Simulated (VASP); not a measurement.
# NiO2 (C2/m) in VASP: notebook

One crystal, NiO2, is run at these levels: PBE; tasks: single point.

All numbers are computed with VASP 6.6.1; they aren't measurements. Logs are shortened: lines on timing, memory, paths and dates and some standing lists are left out, and cuts for length are marked.

### Step 1. Starting point

The structure is monoclinic, space group C2/m (No. 12). The conventional cell has a = 4.875 Å, b = 2.814 Å, c = 4.802 Å, α = 90.00°, β = 109.55°, γ = 90.00°. Ni (site symmetry 2/m) is surrounded by 6 O at 1.92 to 1.95 Å. Around O (site symmetry m) lie 3 Ni at 1.92 to 1.95 Å.

### Step 2. Single point, PBE, collinear spin, ferromagnetic start

The input, INCAR:

```
SYSTEM = NiO2
PREC     = Low            ! precision mode
ENCUT    = 520            ! plane-wave cutoff, eV
EDIFF    = 1E-6           ! SCF threshold, eV
ISMEAR   = 0              ! smearing method
SIGMA    = 0.05           ! smearing width, eV
LREAL    = .False.        ! projectors in reciprocal space
LASPH    = .True.         ! aspherical terms in the spheres
NELM     = 100            ! most SCF steps
ALGO     = Normal         ! electronic algorithm
ISIF     = 2              ! what is computed and relaxed
LWAVE    = .False.        ! write WAVECAR
LCHARG   = .False.        ! write CHGCAR
ISPIN    = 2              ! spin polarisation
MAGMOM   = 1 0 0          ! initial moments
LORBIT   = 11             ! projections on sites
LMAXMIX  = 4              ! l up to which the mixer works
GGA      = PE             ! functional
ADDGRID  = .False.
```

The input, KPOINTS:

```
regular mesh
0
Gamma
  11 11 6
  0 0 0
```

The input, POSCAR:

```
NiO2
1.0
    2.4377000000     -1.4070500000      0.0000000000
    2.4377000000      1.4070500000      0.0000000000
   -1.6073222799      0.0000000000      4.5253057372
Ni O
1 2
Direct
    0.0000000000      0.0000000000      0.0000000000
    0.2620000000      0.2620000000      0.7690000000
    0.7380000000      0.7380000000      0.2310000000
```

Potentials or basis: VASP PAW PBE potentials, release 64 (Ni, O).

Started as:

```
$ cat potpaw_PBE.64/Ni/POTCAR potpaw_PBE.64/O/POTCAR > POTCAR
$ mpirun -np 1 vasp_std > vasp.out
```

OUTCAR:

```text
SYSTEM = NiO2
   PREC = Low
   ENCUT = 520
   EDIFF = 1E-6
   ISMEAR = 0
   LREAL = .False.
   LASPH = .True.
   NELM = 100
   ISIF = 2
   ISPIN = 2
   LORBIT = 11
   GGA = PE

 Found    204 irreducible k-points:

 Following reciprocal coordinates:
            Coordinates               Weight
  0.000000  0.000000  0.000000      1.000000
  0.090909 -0.000000 -0.000000      4.000000
  0.181818  0.000000 -0.000000      4.000000
  0.272727 -0.000000 -0.000000      4.000000
  0.363636 -0.000000 -0.000000      4.000000
  0.454545 -0.000000 -0.000000      4.000000
   k-points           NKPTS =    204   k-points in BZ     NKDIM =    204   number of bands    NBANDS=     16
   number of dos      NEDOS =    301   number of ions     NIONS =      3
   total plane-waves  NPLWV =   7168
   dimension x,y,z NGX =    16 NGY =   16 NGZ =   28
   dimension x,y,z NGXF=    16 NGYF=   16 NGZF=   28
   ions per type =               1   2
   NGX,Y,Z   is equivalent  to a cutoff of   9.45,  9.45,  9.69 a.u.
   NGXF,Y,Z  is equivalent  to a cutoff of   9.45,  9.45,  9.69 a.u.
 SYSTEM =  NiO2
   PREC   = low       normal or accurate (medium, high low for compatibility)
   ISTART =      0    job   : 0-new  1-cont  2-samecut
   ICHARG =      2    charge: 1-file 2-atom 10-const
   ISPIN  =      2    spin polarized calculation?
   LNONCOLLINEAR =      F non collinear calculations
   LSORBIT =      F    spin-orbit coupling
   LASPH  =      T    aspherical Exc in radial PAW
   ENCUT  =  520.0 eV  38.22 Ry    6.18 a.u.   5.23  5.23  8.93*2*pi/ulx,y,z
   NELM   =    100;   NELMIN=  2; NELMDL= -5     # of ELM steps
   EDIFF  = 0.1E-05   stopping-criterion for ELM
   LREAL  =      F    real-space projection
   EDIFFG = 0.1E-04   stopping-criterion for IOM
   NSW    =      0    number of steps for IOM
   IBRION =     -1    ionic relax: 0-MD 1-quasi-New 2-CG
   NFREE  =      0    steps in history (QN), initial steepest desc. (CG)
   ISIF   =      2    stress and relaxation
   ISYM   =      2    0-nonsym 1-usesym 2-fastsym
   POTIM  = 0.5000    time-step for ionic-motion
   TEBEG  =    0.0;   TEEND  =   0.0 temperature during run
   PSTRESS=    0.0 pullay stress
   NELECT =      22.0000    total number of electrons
   NUPDOWN=      -1.0000    fix difference up-down
   EMIN   =  10.00;   EMAX   =-10.00  energy-range for DOS
   EFERMI =   0.00;   METHOD = LEGACY
   ISMEAR =     0;   SIGMA  =   0.05  broadening in eV -4-tet -1-fermi 0-gaus
   EFERMI_NEDOS =   21; number of points for ismear=-14 and -15
   IALGO  =     38    algorithm
   IMIX   =      4    mixing-type and parameters
     AMIX     =   0.40;   BMIX     =  1.00
     AMIX_MAG =   1.60;   BMIX_MAG =  1.00
  volume/ion in A,a.u.               =      10.35        69.83
  Fermi-wavevector in a.u.,A,eV,Ry     =   1.459575  2.758197 28.985306  2.130360
  Thomas-Fermi vector in A             =   2.576126
   LORBIT       =     11    0 simple, 1 ext, 2 COOP (PROOUT), +10 PAW based schemes
   GGA     = PE    functional components
   LHFCALC =     F    Hartree Fock is set to
   AEXX    =    0.0000 exact exchange contribution
   IVDW    =     0    specifies the selected vdW correction
   LEPSILON=     F    determine dielectric tensor
   LRPA    =     F    only Hartree local field effects (RPA)
 spin polarized calculation
 Gauss-broadening in eV      SIGMA  =   0.05
  energy-cutoff  :      520.00
  volume of cell :       31.04
 maximum number of plane-waves:       848
   NGX = 11   NGY = 11   NGZ = 17

 number of electron      21.9999653 magnetization      -0.0000290

 number of electron      21.9999653 magnetization       0.0000008

 Free energy of the ion-electron system (eV)
  ---------------------------------------------------
  ext. energy  EPLUGINS =         0.00000000
  ---------------------------------------------------
  free energy    TOTEN  =       -17.27461398 eV

  energy without entropy =      -17.27461398  energy(sigma->0) =      -17.27461398

 E-fermi :   2.9503     XC(G=0): -11.0233

 val. band max:        2.7031251311   @ k =   0.1818   0.1818   0.5000
 cond. band min:       3.4206411040   @ k =   0.2727   0.2727   0.5000
 fundamental gap:      0.7175159728
 Fermi energy:         2.9503408437

 spin component 1

 k-point     1 :       0.0000    0.0000    0.0000
  band No.  band energies     occupation
      1     -16.2101      1.00000
      2     -14.2542      1.00000
      3      -2.8917      1.00000
      4      -1.9330      1.00000
      5      -1.8543      1.00000
      6       0.7668      1.00000
[... 8 lines left out ...]
     15      13.7616      0.00000
     16      18.2995      0.00000

 k-point     2 :       0.0909   -0.0000   -0.0000
  band No.  band energies     occupation
      1     -16.1100      1.00000
      2     -14.2505      1.00000
      3      -2.7577      1.00000
      4      -1.9652      1.00000
      5      -1.8117      1.00000
      6       0.5212      1.00000
[... 8 lines left out ...]
     15      14.1823      0.00000
     16      18.2149      0.00000

 k-point     3 :       0.1818    0.0000   -0.0000
  band No.  band energies     occupation
      1     -15.8276      1.00000
      2     -14.2428      1.00000
      3      -2.4154      1.00000
      4      -2.0126      1.00000
      5      -1.6752      1.00000
      6      -0.2804      1.00000
[... 8 lines left out ...]
     15      15.2346      0.00000
     16      17.9760      0.00000

 k-point     4 :       0.2727   -0.0000   -0.0000
  band No.  band energies     occupation
      1     -15.4206      1.00000
      2     -14.2441      1.00000
      3      -2.2774      1.00000
      4      -1.6769      1.00000
      5      -1.5312      1.00000
      6      -1.2548      1.00000
[... 8 lines left out ...]
     15      16.4489      0.00000
     16      17.5023      0.00000

 k-point     5 :       0.3636   -0.0000   -0.0000
  band No.  band energies     occupation
      1     -14.9816      1.00000
      2     -14.2786      1.00000
      3      -2.5704      1.00000
      4      -1.7408      1.00000
      5      -1.4756      1.00000
      6      -1.1064      1.00000
[... 8 lines left out ...]
     15      16.5022      0.00000
     16      17.4740      0.00000

 k-point     6 :       0.4545   -0.0000   -0.0000
  band No.  band energies     occupation
      1     -14.6159      1.00000
      2     -14.3860      1.00000
      3      -3.0023      1.00000
      4      -1.5076      1.00000
      5      -1.4772      1.00000
      6      -1.0516      1.00000
[... 8 lines left out ...]
     15      15.7688      0.00000
     16      17.8490      0.00000

 [... further k-points ...]

 spin component 2

 k-point     1 :       0.0000    0.0000    0.0000
  band No.  band energies     occupation
      1     -16.2101      1.00000
      2     -14.2542      1.00000
      3      -2.8916      1.00000
      4      -1.9330      1.00000
      5      -1.8543      1.00000
      6       0.7671      1.00000
[... 8 lines left out ...]
     15      13.7616      0.00000
     16      18.2996      0.00000

 k-point     2 :       0.0909   -0.0000   -0.0000
  band No.  band energies     occupation
      1     -16.1100      1.00000
      2     -14.2505      1.00000
      3      -2.7576      1.00000
      4      -1.9652      1.00000
      5      -1.8116      1.00000
      6       0.5214      1.00000
[... 8 lines left out ...]
     15      14.1823      0.00000
     16      18.2149      0.00000

 k-point     3 :       0.1818    0.0000   -0.0000
  band No.  band energies     occupation
      1     -15.8276      1.00000
      2     -14.2428      1.00000
      3      -2.4153      1.00000
      4      -2.0125      1.00000
      5      -1.6751      1.00000
      6      -0.2803      1.00000
[... 8 lines left out ...]
     15      15.2346      0.00000
     16      17.9760      0.00000

 k-point     4 :       0.2727   -0.0000   -0.0000
  band No.  band energies     occupation
      1     -15.4206      1.00000
      2     -14.2441      1.00000
      3      -2.2773      1.00000
      4      -1.6768      1.00000
      5      -1.5312      1.00000
      6      -1.2547      1.00000
[... 8 lines left out ...]
     15      16.4489      0.00000
     16      17.5023      0.00000

 k-point     5 :       0.3636   -0.0000   -0.0000
  band No.  band energies     occupation
      1     -14.9816      1.00000
      2     -14.2786      1.00000
      3      -2.5703      1.00000
      4      -1.7408      1.00000
      5      -1.4755      1.00000
      6      -1.1063      1.00000
[... 8 lines left out ...]
     15      16.5022      0.00000
     16      17.4740      0.00000

 k-point     6 :       0.4545   -0.0000   -0.0000
  band No.  band energies     occupation
      1     -14.6159      1.00000
      2     -14.3860      1.00000
      3      -3.0022      1.00000
      4      -1.5075      1.00000
      5      -1.4772      1.00000
      6      -1.0516      1.00000
[... 8 lines left out ...]
     15      15.7688      0.00000
     16      17.8490      0.00000

 [... further k-points ...]

------------------------ aborting loop because EDIFF is reached ----------------------------------------

  FORCE on cell =-STRESS in cart. coord.  units (eV):
  Direction    XX          YY          ZZ          XY          YZ          ZX
  --------------------------------------------------------------------------------------
  -------------------------------------------------------------------------------------
  Total       -1.4122071     -1.1415678     -2.7758807      0.0000000      0.0000000      0.4443260
  in kB      -72.8855191    -58.9175347   -143.2661752      0.0000000      0.0000000     22.9321386
  external PRESSURE =     -91.6897430 kB  Pullay stress =       0.0000000 kB

 VOLUME and BASIS-vectors are now :
 -----------------------------------------------------------------------------
  energy-cutoff  :      520.00
  volume of cell :       31.04
      direct lattice vectors                 reciprocal lattice vectors
     2.437700000 -1.407050000  0.000000000     0.205111375 -0.355353399  0.072852555
     2.437700000  1.407050000  0.000000000     0.205111375  0.355353399  0.072852555
    -1.607322280  0.000000000  4.525305737     0.000000000  0.000000000  0.220979544

 POSITION                                       TOTAL-FORCE (eV/Angst)
 -----------------------------------------------------------------------------------
      0.00000      0.00000      0.00000        -0.000000      0.000000      0.000000
      0.04132      0.00000      3.47996        -0.204026      0.000000      1.679666
      3.22675      0.00000      1.04535         0.204026      0.000000     -1.679666
 -----------------------------------------------------------------------------------
    total drift:                                0.000000     -0.000000     -0.000000

  FREE ENERGIE OF THE ION-ELECTRON SYSTEM (eV)
  ---------------------------------------------------
  free  energy   TOTEN  =       -17.2746139824 eV

  energy  without entropy=      -17.2746139824  energy(sigma->0) =      -17.27461398

 total charge

# of ion       s       p       d       tot
------------------------------------------
    1        0.459   0.685   8.146   9.290
    2        1.597   3.269   0.000   4.866
    3        1.597   3.269   0.000   4.866
--------------------------------------------------
tot          3.653   7.222   8.146  19.021

 magnetization (x)

# of ion       s       p       d       tot
------------------------------------------
    1       -0.000  -0.000   0.000   0.000
    2        0.000  -0.000   0.000  -0.000
    3        0.000  -0.000   0.000  -0.000
--------------------------------------------------
tot         -0.000  -0.000   0.000   0.000
```

Run time: 47 s. Hardware: 1 thread of Intel Xeon 6975P-C (Granite Rapids), shared host; peak memory 0.24 GiB.

These settings aren't checked as converged: the numbers below hold their error.

Results:

```
Free energy                                           : -17.2746 eV
Pressure                                              : -9.2 GPa
Largest force                                         : 1.692 eV/Å
Band gap on the k mesh                                : 0.72 eV, indirect (least direct gap 0.87 eV)
Net moment                                            : 0.00 μB per cell
Valence electrons inside the program's atomic spheres : Ni 9.29; O 4.87
```

Caveat: an odd mesh through Γ misses points on the zone boundary, where band edges often lie; forces of over 1 eV/Å show positions far from the minimum, so gaps and moduli don't describe the material at rest.

### Step 3. Single point, PBE, collinear spin, ferromagnetic start

Edit INCAR of step 2 so:

```diff
@@ -1,3 +1,3 @@
 SYSTEM = NiO2
-PREC     = Low            ! precision mode
+PREC     = Normal         ! precision mode
 ENCUT    = 520            ! plane-wave cutoff, eV
```

KPOINTS is that of step 2.

POSCAR is that of step 2.

Potentials or basis: VASP PAW PBE potentials, release 64 (Ni, O).

Started as:

```
$ cat potpaw_PBE.64/Ni/POTCAR potpaw_PBE.64/O/POTCAR > POTCAR
$ mpirun -np 1 vasp_std > vasp.out
```

Wall time 49 s (1 thread of Intel Xeon 6975P-C (Granite Rapids), shared host); peak memory 0.25 GiB.

These settings aren't checked as converged: the numbers below hold their error.

Results:

* Free energy: -17.2676 eV
* Pressure: -9.3 GPa
* Largest force: 1.686 eV/Å
* Band gap on the k mesh: 0.72 eV, indirect (least direct gap 0.87 eV)
* Net moment: 0.00 μB per cell
* Valence electrons inside the program's atomic spheres: Ni 9.29; O 4.87

Caveat: an odd mesh through Γ misses points on the zone boundary, where band edges often lie; forces of over 1 eV/Å show positions far from the minimum, so gaps and moduli don't describe the material at rest.
